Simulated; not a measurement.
# O vacancy in TiO2 (Anatase)

A defect calculation: O vacancy in TiO2 (Anatase), supercell of 18 sites.

Program: an electronic-structure code. Level of theory: DFT PBE, scalar-relativistic, plane waves, PAW. These are calculated values, not measurements.

3 further runs of the same task are left out: 3 set aside as unsound or not needed.

## Step 1: The starting structure

Symmetry: I4_1/amd, No. 141, tetragonal system. The conventional cell has a = 3.799 Å, b = 3.799 Å, c = 9.697 Å, α = 90.00°, β = 90.00°, γ = 90.00°. Around Ti (site symmetry -4m2) lie 6 O at 1.95 to 2.00 Å. O (site symmetry 2mm) is surrounded by 3 Ti at 1.95 to 2.00 Å.

As a file:

```
CELL_PARAMETERS angstrom
-1.89961 1.89961 4.84851
1.89961 -1.89961 4.84851
1.89961 1.89961 -4.84851
ATOMIC_POSITIONS crystal
Ti 0.00000 0.00000 0.00000
Ti 0.75000 0.25000 0.50000
O 0.20649 0.20649 0.00000
O 0.95649 0.45649 0.50000
O 0.54351 0.04351 0.50000
O 0.79351 0.79351 0.00000
```

This cell was relaxed beforehand with the same method: volume 11.66 Å³/atom, gap on the mesh 2.13 eV.

## Step 2: The perfect supercell

input.yaml

```yaml
crystal:
  lattice:
    - [3.7992165348, -3.7992165348, 0.0]
    - [1.8996082674, -1.8996082674, 4.8485069703]
    - [-3.7992165348, -7.5984330696, 0.0]
  atoms:
    - { symbol: Ti, position: [0.6666666667, 0.0, 0.6666666667] }
    - { symbol: Ti, position: [0.3333333333, 0.0, 0.3333333333] }
    - { symbol: Ti, position: [1.0, 0.0, 1.0] }
    - { symbol: Ti, position: [0.25, 0.5, 0.5] }
    - { symbol: Ti, position: [0.9166666667, 0.5, 0.1666666667] }
    - { symbol: Ti, position: [0.5833333333, 0.5, 0.8333333333] }
    - { symbol: O, position: [0.460171921, 0.4129894913, 0.6666666667] }
    - { symbol: O, position: [0.1268385877, 0.4129894913, 0.3333333333] }
    - { symbol: O, position: [0.7935052544, 0.4129894913, 1.0] }
    - { symbol: O, position: [0.0435052544, 0.9129894913, 0.5] }
    - { symbol: O, position: [0.710171921, 0.9129894913, 0.1666666667] }
    - { symbol: O, position: [0.3768385877, 0.9129894913, 0.8333333333] }
    - { symbol: O, position: [0.4564947456, 0.0870105087, 0.5] }
    - { symbol: O, position: [0.1231614123, 0.0870105087, 0.1666666667] }
    - { symbol: O, position: [0.789828079, 0.0870105087, 0.8333333333] }
    - { symbol: O, position: [0.8731614123, 0.5870105087, 0.6666666667] }
    - { symbol: O, position: [0.539828079, 0.5870105087, 0.3333333333] }
    - { symbol: O, position: [0.2064947456, 0.5870105087, 1.0] }
basis:
  ecutwfc: 420
  xc_grid: 2
kpoints:
  mp_grid: { grid: [3, 3, 3], shift: [0.0, 0.0, 0.0] }
hamiltonian:
  xc: pbe
scf:
  occupations: { method: gaussian, width: 0.01 }
output:
  forces: true
  stress: true
  eigenvalues: true
```

The run is started by

```bash
$ dft run input.yaml --threads 2 --pin off --max-ram 5120MiB --backend cpu --events-out ev --progress --plain --runs-dir out
```

Log, cut to the lines that bear on the results:

```text
Warning: RAYON_NUM_THREADS=2 ignored (pool sized by the plan → 2); use --threads N
[...]
Pseudopotentials: kind: paw
Pseudopotential: Ti, paw, valence charge 12, recommended cutoff 420 eV (normal), Ti.paw
Pseudopotential: O, paw, valence charge 6, recommended cutoff 420 eV (normal), O.paw
Functional definition: PBE
[...]
Crystal: 18 atoms, lattice volume = 209.951 Å³
Basis set: ecut = 420 eV, 4091 PW (Γ), exchange–correlation on 72×80×120 points (8 copies of the dense FFT grid, shifted against one another)
Bands: 90, of which v1, the nominal top of the filled ones, is band 72 counted from 1 (71 counted from 0)
Symmetry: 24 space group operations
Space group: I41/amd (ITA 141), of the structure as read, at distance tolerance 5.9e-5 Å
k-points: 8 of 27
[...]
SCF iter   1: F=—  HF=-21832.491470 eV  |F-HF|=—  |Δ(HF+E_count)|=         —  Δρ=3.25e-3  dr2=6.76e-3  ethr=1.77e-3  ⟨swp⟩=4.9  Hψ=2646  notcnv=0  defer=15
[...]
SCF iter   7: F=-21832.497702 eV  HF=-21832.497702 eV  |F-HF|=1.18e-8  |Δ(HF+E_count)|=   4.79e-7  Δρ=2.98e-6  dr2=1.49e-8  ethr=6.94e-11  ⟨swp⟩=7.9  Hψ=2441  notcnv=0
[...]
SCF converged after 7 iterations
Free energy (F): -21832.497702 eV
[...]
E sigma→0 (E₀):  -21832.497702 eV
Fermi energy:    8.037203 eV
[...]
--- Forces (eV/Å), atoms counted from 1 ---
  atom   1  Ti     0.00000000     0.00000000     0.00000000
  atom   2  Ti     0.00000000     0.00000000    -0.00000000
  atom   3  Ti     0.00000000     0.00000000    -0.00000000
  atom   4  Ti     0.00000000    -0.00000000    -0.00000000
  atom   5  Ti    -0.00000000    -0.00000000     0.00000000
  atom   6  Ti    -0.00000000     0.00000000    -0.00000000
  atom   7  O     -0.00000000    -0.00000000    -0.00033261
  atom   8  O     -0.00000000    -0.00000000    -0.00033261
[...]
--- Stress (GPa, compression-positive) ---
        0.006134      -0.007835       0.000000
       -0.007835       0.006134       0.000000
        0.000000       0.000000       0.056135
  P = ⅓ Tr σ = 0.0228 GPa (0.228 kbar)
--- Band table (eV; the first three rows and the last of 8) ---
[...]
```

Run time: 3.9 s. Hardware: 2 threads of Intel Xeon Platinum 8488C (Sapphire Rapids), shared host; peak memory 0.67 GiB.

The supercell's rows, in vectors of the relaxed cell: -1 1 0; 0 1 0; -2 -1 -3.

## Step 3: The defect cell

The atom at (0.460, 0.413, 0.667) of the supercell is taken out. A small random displacement (spread 0.05 Å) lets the symmetry of the site break. Its neighbours are 2 Ti at 1.95 Å, 1 Ti at 2.00 Å.

## Step 4: Relaxation at the host's cell

input.yaml: that of step 2 with these lines changed.

```diff
@@ -6,9 +6,8 @@
   atoms:
-    - { symbol: Ti, position: [0.6666666667, 0.0, 0.6666666667] }
+    - { symbol: Ti, position: [0.6758910778, -0.00885769, 0.6704998498] }
     - { symbol: Ti, position: [0.3333333333, 0.0, 0.3333333333] }
     - { symbol: Ti, position: [1.0, 0.0, 1.0] }
-    - { symbol: Ti, position: [0.25, 0.5, 0.5] }
+    - { symbol: Ti, position: [0.2629861053, 0.4863125808, 0.4959929028] }
     - { symbol: Ti, position: [0.9166666667, 0.5, 0.1666666667] }
-    - { symbol: Ti, position: [0.5833333333, 0.5, 0.8333333333] }
-    - { symbol: O, position: [0.460171921, 0.4129894913, 0.6666666667] }
+    - { symbol: Ti, position: [0.5897533423, 0.4947469352, 0.8268926975] }
     - { symbol: O, position: [0.1268385877, 0.4129894913, 0.3333333333] }
@@ -24,2 +23,14 @@
     - { symbol: O, position: [0.2064947456, 0.5870105087, 1.0] }
+  host:
+    lattice:
+      - [-1.8996082674, 1.8996082674, 4.8485069703]
+      - [1.8996082674, -1.8996082674, 4.8485069703]
+      - [1.8996082674, 1.8996082674, -4.8485069703]
+    atoms:
+      - { symbol: Ti, position: [0.0, 0.0, 0.0] }
+      - { symbol: Ti, position: [0.75, 0.25, 0.5] }
+      - { symbol: O, position: [0.2064947456, 0.2064947456, 0.0] }
+      - { symbol: O, position: [0.9564947456, 0.4564947456, 0.5] }
+      - { symbol: O, position: [0.5435052544, 0.0435052544, 0.5] }
+      - { symbol: O, position: [0.7935052544, 0.7935052544, 0.0] }
 basis:
@@ -35,3 +46,12 @@
   forces: true
-  stress: true
+  stress: false
   eigenvalues: true
+  charged_corrections: { defect_position: [0.46017192, 0.41298949, 0.66666667] }
+  write_density: true
+  write_potential: true
+  elf: true
+  volumetric_format: npy
+relax:
+  adjacent_minimum: "off"
+  f_tol: 0.025
+  max_steps: 45
```

The run is started by

```bash
$ dft run input.yaml --threads 2 --pin off --max-ram 5120MiB --backend cpu --events-out ev --progress --plain --runs-dir out
```

Log, cut to the lines that bear on the results:

```text
Warning: RAYON_NUM_THREADS=2 ignored (pool sized by the plan → 2); use --threads N
[...]
[... 4 set-up lines as earlier in the session ...]
[...]
Crystal: 17 atoms, lattice volume = 209.951 Å³
Basis set: ecut = 420 eV, 4091 PW (Γ), exchange–correlation on 72×80×120 points (8 copies of the dense FFT grid, shifted against one another)
Bands: 86, of which v1, the nominal top of the filled ones, is band 69 counted from 1 (68 counted from 0)
Symmetry: 1 space group operations
Space group: P1 (ITA 1), of the structure as read, at distance tolerance 5.9e-5 Å
k-points: 14 of 27 (time reversal used)
[...]
SCF iter   1: F=—  HF=-21262.266243 eV  |F-HF|=—  |Δ(HF+E_count)|=         —  Δρ=8.66e-3  dr2=2.74e-1  ethr=1.77e-3  ⟨swp⟩=4.7  Hψ=4394  notcnv=0  defer=48
[...]
relax step   1: F+E_penalty+E_count = -21262.21898583 eV  Δ(F+E_penalty+E_count) = +0.000e0 eV  max|allowed force component| = 1.485e0 eV/Å  Δτ_max = 0.0000 Å  (7 SCF iters, dr2 threshold 1.56e-5 eV, accepted)
[...]
relax step   3: F+E_penalty+E_count = -21262.61722530 eV  Δ(F+E_penalty+E_count) = -1.265e-1 eV  max|allowed force component| = 2.263e-1 eV/Å  Δτ_max = 0.0750 Å  (13 SCF iters, dr2 threshold 3.80e-5 eV, accepted)
[...]
relax step   4: F+E_penalty+E_count = -21262.63203750 eV  Δ(F+E_penalty+E_count) = -1.481e-2 eV  max|allowed force component| = 9.527e-2 eV/Å  Δτ_max = 0.0402 Å  (12 SCF iters, dr2 threshold 4.31e-6 eV, accepted)
[...]
SCF iter   9: F=—  HF=-21262.637576 eV  |F-HF|=—  |Δ(HF+E_count)|=   1.27e-6  Δρ=1.06e-4  dr2=3.97e-5  ethr=4.78e-8  ⟨swp⟩=1.9  Hψ=1070  notcnv=0  defer=149
```

(Part 1 of 2 ends here.)
